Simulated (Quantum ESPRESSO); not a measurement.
Crystal: ZrPt.

```
Pt Zr
1.0
     3.36011    0.00000    0.00000
     0.00000    3.36011    0.00000
     0.00000    0.00000    3.36011
Pt Zr
1 1
Cartesian
  0.0000 0.0000 0.0000
  1.6801 1.6801 1.6801
```

The cell comes from a database or a generator and needn't be the stable form of this composition.

| Item | Value |
| --- | --- |
| Program | Quantum ESPRESSO 7.5 |
| Task | single point |
| Functional | PBE |
| Potentials or basis | SSSP 1.3 efficiency PBE |
| Cutoff | 748 eV |
| Density cutoff | 5987 eV |
| k mesh | 8 × 8 × 8 |
| Occupations | fermi-dirac, width 0.05 eV |
| Spin | no spin polarisation |

On this cell: pressure -0.9 GPa; largest force zero by symmetry; band gap on the k mesh none (metal or under the smearing width).

The same run follows on a disturbed copy (atoms moved at random, drawn with an rms of 0.05 Å):

```
Pt Zr
1.0
     3.36011    0.00000    0.00000
     0.00000    3.36011    0.00000
     0.00000    0.00000    3.36011
Pt Zr
1 1
Direct
  0.00373 0.99962 0.99883
  0.50490 0.50364 0.50768
```

What does the disturbed cell give?

The energy (extrapolated to zero smearing) moves by +0.8 meV/atom; pressure -0.8 GPa; largest force 0.096 eV/Å; band gap on the k mesh none (metal or under the smearing width).

Forces on the atoms (eV/Å):
```
Pt   0.012  0.040  0.087
Zr  -0.012 -0.040 -0.087
```

Cost: of two timed runs behind this (PBE single point; inputs of 2 atoms), the shorter took 55 s of wall time and the longer 4.9 min, on one thread of AMD EPYC 7571. Launch command of the longer: `OMP_NUM_THREADS=1 pw.x -in pw.in > pw.out`. The hosts were shared with other jobs.
